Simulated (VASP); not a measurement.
# ZrGe2S in VASP: a series of runs, part 2 of 2

VASP 6.6.1. Earlier steps stand in the parts before.

### Step 4. Density of states, LDA+U

The input, POSCAR:

```
ZrGe2S
1.0
    3.6260000000      0.0000000000      0.0000000000
    0.0000000000      3.6260000000      0.0000000000
    0.0000000000      0.0000000000     23.0190000000
Ge Zr S
4 2 2
Direct
    0.0000000000      0.0000000000      0.3258178027
    0.5000000000      0.5000000000      0.3258178027
    0.0000000000      0.0000000000      0.6741821973
    0.5000000000      0.5000000000      0.6741821973
    0.0000000000      0.5000000000      0.4219663756
    0.5000000000      0.0000000000      0.5780336244
    0.5000000000      0.0000000000      0.4574995439
    0.0000000000      0.5000000000      0.5425004561
```

The input, INCAR.step1:

```
SYSTEM = ZrGe2S
ALGO     = Normal         ! electronic algorithm
DIPOL    = 0.5 0.5 0.500
EDIFF    = 1E-7           ! SCF threshold, eV
ENCUT    = 520            ! plane-wave cutoff, eV
GGA      = CA             ! functional
IDIPOL   = 3            
ISIF     = 2              ! what is computed and relaxed
ISMEAR   = -1             ! smearing method
LASPH    = .TRUE.         ! aspherical terms in the spheres
LCHARG   = .TRUE.         ! write CHGCAR
LDAU     = .TRUE.         ! DFT+U
LDAUJ    = 0 0 0        
LDAUL    = -1 2 -1        ! shell
LDAUPRINT= 1            
LDAUTYPE = 2            
LDAUU    = 0 3 0          ! U, eV
LDIPOL   = .TRUE.       
LMAXMIX  = 4              ! l up to which the mixer works
LREAL    = .FALSE.        ! projectors in reciprocal space
LWAVE    = .FALSE.        ! write WAVECAR
NBANDS   = 56             ! bands
NELM     = 60             ! most SCF steps
PREC     = Accurate       ! precision mode
SIGMA    = 0.05           ! smearing width, eV
```

The input, KPOINTS.step1:

```
k-points
0
G
  5 5 1
  0 0 0
```

The input, INCAR.step2:

```
SYSTEM = ZrGe2S
ALGO     = Normal         ! electronic algorithm
DIPOL    = 0.5 0.5 0.500
EDIFF    = 1E-7           ! SCF threshold, eV
ENCUT    = 520            ! plane-wave cutoff, eV
GGA      = CA             ! functional
ICHARG   = 11             ! starting density
IDIPOL   = 3            
ISIF     = 2              ! what is computed and relaxed
ISMEAR   = 0              ! smearing method
LASPH    = .TRUE.         ! aspherical terms in the spheres
LCHARG   = .FALSE.        ! write CHGCAR
LDAU     = .TRUE.         ! DFT+U
LDAUJ    = 0 0 0        
LDAUL    = -1 2 -1        ! shell
LDAUPRINT= 1            
LDAUTYPE = 2            
LDAUU    = 0 3 0          ! U, eV
LDIPOL   = .TRUE.       
LMAXMIX  = 4              ! l up to which the mixer works
LORBIT   = 11             ! projections on sites
LREAL    = .FALSE.        ! projectors in reciprocal space
LWAVE    = .FALSE.        ! write WAVECAR
NBANDS   = 56             ! bands
NEDOS    = 2001           ! points of the DOS
NELM     = 60             ! most SCF steps
PREC     = Accurate       ! precision mode
SIGMA    = 0.05           ! smearing width, eV
```

The input, KPOINTS.step2:

```
k-points
0
G
  8 8 1
  0 0 0
```

The run is started by

```sh
> cat potpaw_LDA.64/Ge_d/POTCAR potpaw_LDA.64/Zr_sv/POTCAR potpaw_LDA.64/S/POTCAR > POTCAR
> cp INCAR.step1 INCAR
> cp KPOINTS.step1 KPOINTS
> mpirun -np 1 vasp_std > vasp.out
> cp INCAR.step2 INCAR
> cp KPOINTS.step2 KPOINTS
> mpirun -np 1 vasp_std > vasp.out
```

Wall time 4 min (1 thread of AMD EPYC 9R45 (Zen 5), shared host); peak memory 0.35 GiB.

It converged, with:

```yaml
Valence_electrons_inside_the_program's_atomic_spheres: Ge 12.40; Zr 9.60; S 3.76
```

Levels at points of the mesh, in eV from the Fermi level:
| k point | band 43 | band 44 | band 45 | band 46 | band 47 | band 48 | band 49 | band 50 |
| --- | --- | --- | --- | --- | --- | --- | --- | --- |
| (0.00, 0.00, 0.00) | -1.64 | -1.62 | -1.62 | -1.12 | -0.32 | 0.04 | 1.59 | 1.78 |
| (0.50, 0.00, 0.00) | -0.29 | -0.29 | 0.32 | 0.32 | 1.63 | 1.63 | 1.91 | 1.91 |
| (0.50, 0.50, 0.00) | -3.24 | -3.24 | -0.39 | -0.39 | -0.31 | -0.31 | 3.02 | 3.02 |

States per cell in windows of 1 eV (zero at the Fermi level; states under -8 eV left out):
| from (eV) | total | Zr5_d | Zr6_d | S7_p | S8_p | Ge1_p | Ge2_p |
| --- | --- | --- | --- | --- | --- | --- | --- |
| -8.0 | 1.87 | 0.02 | 0.02 | 0.01 | 0.01 | 0.05 | 0.05 |
| -7.0 | 0.33 | 0.01 | 0.01 | 0.01 | 0.01 | 0.00 | 0.00 |
| -6.0 | 4.32 | 0.13 | 0.13 | 0.55 | 0.55 | 0.05 | 0.05 |
| -5.0 | 3.76 | 0.14 | 0.14 | 0.45 | 0.45 | 0.11 | 0.11 |
| -4.0 | 4.75 | 0.23 | 0.23 | 0.77 | 0.77 | 0.10 | 0.10 |
| -3.0 | 3.97 | 0.18 | 0.18 | 0.38 | 0.38 | 0.22 | 0.22 |
| -2.0 | 3.63 | 0.23 | 0.23 | 0.15 | 0.15 | 0.27 | 0.27 |
| -1.0 | 4.93 | 0.44 | 0.44 | 0.12 | 0.12 | 0.33 | 0.33 |
| 0.0 | 2.68 | 0.32 | 0.32 | 0.04 | 0.04 | 0.15 | 0.15 |
| 1.0 | 3.32 | 0.68 | 0.68 | 0.05 | 0.05 | 0.10 | 0.10 |
| 2.0 | 5.75 | 1.34 | 1.34 | 0.08 | 0.08 | 0.13 | 0.13 |
| 3.0 | 6.23 | 1.49 | 1.49 | 0.17 | 0.17 | 0.15 | 0.15 |
| 4.0 | 1.91 | 0.36 | 0.36 | 0.08 | 0.08 | 0.05 | 0.05 |
| 5.0 | 0.24 | 0.05 | 0.05 | 0.01 | 0.01 | 0.00 | 0.00 |
| 6.0 | 0.00 | 0.00 | 0.00 | 0.00 | 0.00 | 0.00 | 0.00 |

Eigenvalues of the final occupation matrices:
```tsv
site	spin	trace	eigenvalues
site 5 d	1	0.75	0.13 0.13 0.15 0.17 0.17
site 5 d	2	0.75	0.13 0.13 0.15 0.17 0.17
site 6 d	1	0.75	0.13 0.13 0.15 0.17 0.17
site 6 d	2	0.75	0.13 0.13 0.15 0.17 0.17
```

Caveat: U without spin polarisation on a metal has little footing.

### Step 5. Density of states, LDA+U

POSCAR is that of step 4.

INCAR.step1: that of step 4 with these lines changed.

```diff
@@ -16,3 +16,3 @@
 LDAUTYPE = 2            
-LDAUU    = 0 3 0          ! U, eV
+LDAUU    = 0 4 0          ! U, eV
 LDIPOL   = .TRUE.
```

KPOINTS.step1 is that of step 4.

INCAR.step2: that of step 4 with these lines changed.

```diff
@@ -17,3 +17,3 @@
 LDAUTYPE = 2            
-LDAUU    = 0 3 0          ! U, eV
+LDAUU    = 0 4 0          ! U, eV
 LDIPOL   = .TRUE.
```

KPOINTS.step2 is that of step 4.

The run is started by

```sh
> cat potpaw_LDA.64/Ge_d/POTCAR potpaw_LDA.64/Zr_sv/POTCAR potpaw_LDA.64/S/POTCAR > POTCAR
> cp INCAR.step1 INCAR
> cp KPOINTS.step1 KPOINTS
> mpirun -np 1 vasp_std > vasp.out
> cp INCAR.step2 INCAR
> cp KPOINTS.step2 KPOINTS
> mpirun -np 1 vasp_std > vasp.out
```

Run time: 4.1 min. Hardware: 1 thread of AMD EPYC 9R45 (Zen 5), shared host; peak memory 0.35 GiB.

The run converged. Its results:

| Item | Value |
| --- | --- |
| Valence electrons inside the program's atomic spheres | Ge 12.41; Zr 9.56; S 3.77 |

Levels at points of the mesh, in eV from the Fermi level:
| k point | band 44 | band 45 | band 46 | band 47 | band 48 | band 49 |
| --- | --- | --- | --- | --- | --- | --- |
| (0.00, 0.00, 0.00) | -1.63 | -1.63 | -1.17 | -0.33 | 0.04 | 1.63 |
| (0.50, 0.00, 0.00) | -0.32 | 0.34 | 0.34 | 1.64 | 1.64 | 1.90 |
| (0.50, 0.50, 0.00) | -3.28 | -0.40 | -0.40 | -0.31 | -0.31 | 3.08 |

States per cell in windows of 1 eV (zero at the Fermi level; states under -8 eV left out):
```csv
from (eV),total,Zr5_d,Zr6_d,S7_p,S8_p,Ge1_p,Ge2_p
-8.0,1.88,0.02,0.02,0.01,0.01,0.05,0.05
-7.0,0.56,0.01,0.01,0.03,0.03,0.01,0.01
-6.0,4.10,0.12,0.12,0.52,0.52,0.05,0.05
-5.0,4.08,0.15,0.15,0.49,0.49,0.11,0.11
-4.0,4.99,0.23,0.23,0.81,0.81,0.11,0.11
-3.0,3.41,0.15,0.15,0.31,0.31,0.20,0.20
-2.0,3.88,0.23,0.23,0.17,0.17,0.29,0.29
-1.0,4.71,0.42,0.42,0.09,0.09,0.32,0.32
0.0,2.66,0.31,0.31,0.04,0.04,0.15,0.15
1.0,3.04,0.59,0.59,0.05,0.05,0.09,0.09
2.0,5.78,1.34,1.34,0.07,0.07,0.13,0.13
3.0,6.33,1.49,1.49,0.16,0.16,0.15,0.15
4.0,2.13,0.41,0.41,0.09,0.09,0.06,0.06
5.0,0.14,0.02,0.02,0.01,0.01,0.00,0.00
6.0,0.00,0.00,0.00,0.00,0.00,0.00,0.00
```

Eigenvalues of the final occupation matrices:
```tsv
site	spin	trace	eigenvalues
site 5 d	1	0.73	0.12 0.12 0.15 0.17 0.17
site 5 d	2	0.73	0.12 0.12 0.15 0.17 0.17
site 6 d	1	0.73	0.12 0.12 0.15 0.17 0.17
site 6 d	2	0.73	0.12 0.12 0.15 0.17 0.17
```

Caveat: U without spin polarisation on a metal has little footing.

### Step 6. Density of states, LDA+U

POSCAR is that of step 5.

INCAR.step1: that of step 5 with these lines changed.

```diff
@@ -16,3 +16,3 @@
 LDAUTYPE = 2            
-LDAUU    = 0 4 0          ! U, eV
+LDAUU    = 0 5 0          ! U, eV
 LDIPOL   = .TRUE.
```

KPOINTS.step1 is that of step 5.

INCAR.step2: that of step 5 with these lines changed.

```diff
@@ -17,3 +17,3 @@
 LDAUTYPE = 2            
-LDAUU    = 0 4 0          ! U, eV
+LDAUU    = 0 5 0          ! U, eV
 LDIPOL   = .TRUE.
```

KPOINTS.step2 is that of step 5.

Potentials or basis: VASP PAW LDA potentials, release 64 (Ge_d, Zr_sv, S).

The run is started by

```sh
> cat potpaw_LDA.64/Ge_d/POTCAR potpaw_LDA.64/Zr_sv/POTCAR potpaw_LDA.64/S/POTCAR > POTCAR
> cp INCAR.step1 INCAR
> cp KPOINTS.step1 KPOINTS
> mpirun -np 1 vasp_std > vasp.out
> cp INCAR.step2 INCAR
> cp KPOINTS.step2 KPOINTS
> mpirun -np 1 vasp_std > vasp.out
```

It took 4.1 min on 1 thread of AMD EPYC 9R45 (Zen 5), shared host; peak memory 0.35 GiB.

It converged, with:

- Valence electrons inside the program's atomic spheres: Ge 12.41; Zr 9.52; S 3.77

Levels at points of the mesh, in eV from the Fermi level:
```csv
k point,band 44,band 45,band 46,band 47,band 48,band 49
"(0.00, 0.00, 0.00)",-1.65,-1.65,-1.21,-0.34,0.05,1.66
"(0.50, 0.00, 0.00)",-0.36,0.35,0.35,1.64,1.64,1.88
"(0.50, 0.50, 0.00)",-3.33,-0.42,-0.42,-0.32,-0.32,3.12
```

States per cell in windows of 1 eV (zero at the Fermi level; states under -8 eV left out):
| from (eV) | total | Zr5_d | Zr6_d | S7_p | S8_p | Ge1_p | Ge2_p |
| --- | --- | --- | --- | --- | --- | --- | --- |
| -8.0 | 1.89 | 0.02 | 0.02 | 0.01 | 0.01 | 0.05 | 0.05 |
| -7.0 | 0.90 | 0.02 | 0.02 | 0.07 | 0.07 | 0.01 | 0.01 |
| -6.0 | 3.98 | 0.11 | 0.11 | 0.52 | 0.52 | 0.04 | 0.04 |
| -5.0 | 3.96 | 0.14 | 0.14 | 0.47 | 0.47 | 0.11 | 0.11 |
| -4.0 | 5.37 | 0.23 | 0.23 | 0.87 | 0.87 | 0.13 | 0.13 |
| -3.0 | 2.91 | 0.13 | 0.13 | 0.23 | 0.23 | 0.18 | 0.18 |
| -2.0 | 3.96 | 0.23 | 0.23 | 0.17 | 0.17 | 0.30 | 0.30 |
| -1.0 | 4.60 | 0.40 | 0.40 | 0.08 | 0.08 | 0.31 | 0.31 |
| 0.0 | 2.70 | 0.31 | 0.31 | 0.04 | 0.04 | 0.15 | 0.15 |
| 1.0 | 2.88 | 0.54 | 0.54 | 0.05 | 0.05 | 0.09 | 0.09 |
| 2.0 | 5.86 | 1.34 | 1.34 | 0.07 | 0.07 | 0.13 | 0.13 |
| 3.0 | 6.40 | 1.48 | 1.48 | 0.16 | 0.16 | 0.16 | 0.16 |
| 4.0 | 2.15 | 0.41 | 0.41 | 0.08 | 0.08 | 0.05 | 0.05 |
| 5.0 | 0.12 | 0.01 | 0.01 | 0.00 | 0.00 | 0.00 | 0.00 |
| 6.0 | 0.00 | 0.00 | 0.00 | 0.00 | 0.00 | 0.00 | 0.00 |

Eigenvalues of the final occupation matrices:
```tsv
site	spin	trace	eigenvalues
site 5 d	1	0.70	0.12 0.12 0.14 0.16 0.16
site 5 d	2	0.70	0.12 0.12 0.14 0.16 0.16
site 6 d	1	0.70	0.12 0.12 0.14 0.16 0.16
site 6 d	2	0.70	0.12 0.12 0.14 0.16 0.16
```

Caveat: U without spin polarisation on a metal has little footing.
